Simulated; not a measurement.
What does the program print for the nuclei with this input?

The cell is a Materials Project structure (computed, not necessarily an observed phase), taken as it stands.

```yaml
crystal:
  lattice:
    - [5.5793339126, -4.5754315988, 0.0]
    - [5.5793339126, 4.5754315988, 0.0]
    - [0.0, 0.0, 11.25598863]
  atoms:
    - { symbol: Ba, position: [0.70683142, 0.70683142, 0.5] }
    - { symbol: Ba, position: [0.29316858, 0.29316858, 0.0] }
    - { symbol: Ba, position: [0.29316858, 0.29316858, 0.5] }
    - { symbol: Ba, position: [0.70683142, 0.70683142, 0.0] }
    - { symbol: Ba, position: [0.14937467, 0.85062533, 0.75] }
    - { symbol: Ba, position: [0.85062533, 0.14937467, 0.25] }
    - { symbol: Sn, position: [0.19748925, 0.80251075, 0.43780301] }
    - { symbol: Sn, position: [0.80251075, 0.19748925, 0.93780301] }
    - { symbol: Sn, position: [0.19748925, 0.80251075, 0.06219699] }
    - { symbol: Sn, position: [0.80251075, 0.19748925, 0.56219699] }
    - { symbol: Sn, position: [0.59534368, 0.02310919, 0.75] }
    - { symbol: Sn, position: [0.40465632, 0.97689081, 0.25] }
    - { symbol: Sn, position: [0.44652208, 0.55347792, 0.25] }
    - { symbol: Sn, position: [0.55347792, 0.44652208, 0.75] }
    - { symbol: Sn, position: [0.02310919, 0.59534368, 0.25] }
    - { symbol: Sn, position: [0.97689081, 0.40465632, 0.75] }
kpoints:
  mp_grid: { grid: [5, 5, 3] }
scf:
  occupations: { method: fermi_dirac, width: 0.05 }
hamiltonian:
  xc: pbe
  pseudopotentials: { kind: paw }
output:
  forces: true
  stress: true
  populations: true
  efg:
    quadrupole_moments_barn: { Ba: 0.236, Sn: -0.132 }
    contact_densities: true
  write_density: true
  write_potential: true
  elf: true
  volumetric_format: npy
```

The quadrupole moment typed for Sn is that of the 23.9 keV Mössbauer state of ¹¹⁹Sn; the ground state has I = 1/2 and no quadrupole moment.

```sh
dft run input.yaml --threads 1 --pin off --max-ram 3072MiB --backend cpu --events-out ev --progress --plain --runs-dir out
```

Of the output, the block on the nuclei alone is shown; the set-up, the SCF iterations, energies, forces and stress are cut. One atom of each set with nearly equal values is shown.

```
--- PAW observables at the nuclei: V_zz in 10²¹ V/m², potentials from the cell's mean, atoms counted from 1 ---
  atom   1  Ba V_zz =    +1.569936   η = 0.5206   by run symmetry: allowed   C_q = +8.9588 MHz
            electrostatic potential = -9623.102858 V   contact ρ = 2065464.355740 e/Å³
  atom   5  Ba V_zz =    +1.786419   η = 0.3116   by run symmetry: allowed   C_q = +10.1941 MHz
            electrostatic potential = -9623.138190 V   contact ρ = 2065466.847186 e/Å³
  atom   7  Sn V_zz =   -10.406460   η = 0.8082   by run symmetry: allowed   C_q = +33.2148 MHz
            electrostatic potential = -8172.547127 V   contact ρ = 1236390.803406 e/Å³
  atom  11  Sn V_zz =    -3.912861   η = 0.3449   by run symmetry: allowed   C_q = +12.4889 MHz
            electrostatic potential = -8172.604577 V   contact ρ = 1236389.922240 e/Å³
  atom  13  Sn V_zz =    -5.299721   η = 0.0195   by run symmetry: allowed   C_q = +16.9154 MHz
            electrostatic potential = -8172.524895 V   contact ρ = 1236395.804403 e/Å³
```

Hardware: 1 thread of Arm Neoverse V2 (aarch64; 8 cores open to the job, memory cap 3.0 GiB, no GPU), a shared host with a load of 0.3 a core. Wall time 1.8 min, CPU time 1.8 min, peak memory 1.3 GiB.

The largest force is 0.3 eV/Å, so the atoms aren't at the calculated equilibrium and relaxing them would move these values. With no gap above 0.1 eV, as in a metal, the gradients can converge slowly in k. Without spin–orbit coupling (the program notes it for Ba and Sn) the gradients can shift by some per cent, and by up to a factor of two, as the program warns.
